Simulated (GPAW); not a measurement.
Runs of GPAW 26.7.0 on LiCl. Symmetry: Fm-3m, No. 225, cubic system. Conventional cell: a = 5.130 Å, b = 5.130 Å, c = 5.130 Å, α = 90.00°, β = 90.00°, γ = 90.00°. Cl (site symmetry m-3m) is surrounded by 6 Li at 2.56 Å. Li (site symmetry m-3m) is surrounded by 6 Cl at 2.56 Å. 

```tsv
task	level	potentials or basis	cell	k mesh	smearing	eigensolver	optimizer	fmax	max steps	convergence	gap on the mesh (eV)	pressure (GPa)	V0 of scaled cells (Å³/atom)	relaxed volume (Å³/atom)	B0 (GPa)
relaxation of cell and atoms	BLYP+D3(BJ)	PAW data sets generated in the run's folder for this functional, pw	relaxed	9 × 9 × 9	fermi-dirac 0.05 eV	davidson	FIRE	0.02 eV/Å	40	density=1e-05 forces=0.0001	(b)	-0.1	-	15.50	-
equation of state	AM05	PAW data sets generated in the run's folder for this functional, pw	as given	7 × 7 × 7	fermi-dirac 0.05 eV	-	-	-	-	-	-	-	16.84	-	31
relaxation of cell and atoms	PBEsol+D3(BJ)	PAW data sets generated in the run's folder for this functional, pw	relaxed	9 × 9 × 9	fermi-dirac 0.05 eV	-	BFGS	0.05 eV/Å	40	density=1e-05 forces=0.0001	(a)	0.4	-	15.28	-
equation of state	PBEsol	PAW data sets generated in the run's folder for this functional, pw	as given	7 × 7 × 7	fermi-dirac 0.05 eV	-	-	-	-	-	-	-	(c)	-	35
single point	PBE	GPAW PAW data sets (gpaw-data 1.2.1), pw	the cell as VASP's run set it	9 × 9 × 9	gaussian 0.02 eV	-	-	-	-	-	6.32	0.5	-	-	-
band structure	LDA	the program's PAW data sets (release 1.2.1) made for this functional, pw	as given	7 × 7 × 7	fermi-dirac 0.05 eV	-	-	-	-	-	5.98	-2.8	-	-	-
relaxation of cell and atoms	BLYP	PAW data sets generated in the run's folder for this functional, pw	relaxed	9 × 9 × 9	fermi-dirac 0.05 eV	davidson	LBFGS	0.05 eV/Å	60	density=1e-05 forces=0.0001	6.18	0.1	-	17.73	-
band structure	BP86	PAW data sets generated in the run's folder for this functional, pw	as given	7 × 7 × 7	fermi-dirac 0.05 eV	-	-	-	-	-	6.34	0.8	-	-	-
band structure	RPBE+D4	the program's PAW data sets (release 1.2.1) made for this functional, pw	the cell as VASP's run set it	9 × 9 × 9	gaussian 0.01 eV	-	-	-	-	-	6.57	-0.6	-	-	-
relaxation of cell and atoms	revPBE+D4	the program's PAW data sets (release 1.2.1) made for this functional, pw	relaxed	9 × 9 × 9	fermi-dirac 0.05 eV	-	BFGS	0.05 eV/Å	60	density=1e-05 forces=0.0001	6.61	0.0	-	16.61	-
band structure	LDA	JTH PAW 2.0, LDA, pw	as given	7 × 7 × 7	fermi-dirac 0.05 eV	-	-	-	-	-	5.99	-3.0	-	-	-
relaxation of cell and atoms	PBEsol	PAW data sets generated in the run's folder for this functional, pw	relaxed	9 × 9 × 9	fermi-dirac 0.05 eV	-	FIRE	0.05 eV/Å	100	density=1e-05 forces=0.0001	6.27	-0.4	-	16.46	-
```

Alike in all rows: no spin polarisation; cutoff (eV) 800.

Question: Fill in the values left out.

Answer: (a) 6.68; (b) 7.01; (c) 16.29.

Caveats: an odd mesh through Γ misses points on the zone boundary, where band edges often lie (some runs); the real-space grid changes only in steps as the cell moves (some runs); the program truncates these outside data sets (some runs).

Not every run made on this cell is shown here.

Run times: 12 timed runs behind this (inputs of 2 atoms) took 7.5 to 81 s of wall time each (median 33 s), on one thread of various AMD EPYC, Arm Neoverse and Intel Xeon processors. For example: PBE single point, 7.5 s; RPBE+D4 band structure, 21 s; PBEsol+D3(BJ) cell relaxation, 29 s; PBEsol equation of state, 41 s; revPBE+D4 cell relaxation, 68 s; BLYP+D3(BJ) cell relaxation, 81 s. The times give a sense of scale, and aren't a controlled comparison. The hosts were shared, so the times are rough.
